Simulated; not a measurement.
V:

```xyz
1
Lattice="-1.5144 1.5144 1.5144 1.5144 -1.5144 1.5144 1.5144 1.5144 -1.5144" Properties=species:S:1:pos:R:3 pbc="T T T"
V     0.0000    0.0000    0.0000
```

Base run:

```yaml
Program: an electronic-structure code
Functional: PBEsol
Potentials_or_basis: all-electron LAPW, scalar-relativistic
Cutoff: 257 eV
Density_cutoff: 1029 eV
Basis_error_allowed: 0.001 eV/atom
k_mesh: 12 × 12 × 12
Occupations: fermi-dirac, width 0.05 eV
Spin: collinear spin, ferromagnetic start
Starting_moments: "[2.0] μB"
```

Its results: pressure -12.1 GPa; net moment 0.00 μB per cell.

**Question.** After a change of settings the same cell gave: pressure 21.4 GPa; net moment 1.86 μB per cell; site moments V +1.72 μB. Which change was it?
A. functional from PBEsol to r2SCAN
B. hubbard terms from none to V d U = 6 eV
C. hubbard terms from none to V d U = 4 eV
D. functional from PBEsol to PBE; occupations from fermi-dirac, width 0.05 eV to gaussian, width 0.022 eV

**Answer.** C.

Caveats: the magnetic state may not be the lowest (some runs); U is the effective U less J, on atomic orbitals that reach past the spheres (some runs); the U is typed as a test and isn't derived for this compound (some runs).

Not every run made on this cell is shown here.

Run times: 15 timed runs behind this took 1.7 to 88 s of wall time each (median 7.9 s), on 2 threads of various AMD EPYC, Arm Neoverse and Intel Xeon processors. Among them: PBEsol single point, 1.7 s; PBEsol band structure (3 runs), 19 to 22 s each. Each time covers all that its run computed. The hosts were shared, and the program was a development build.
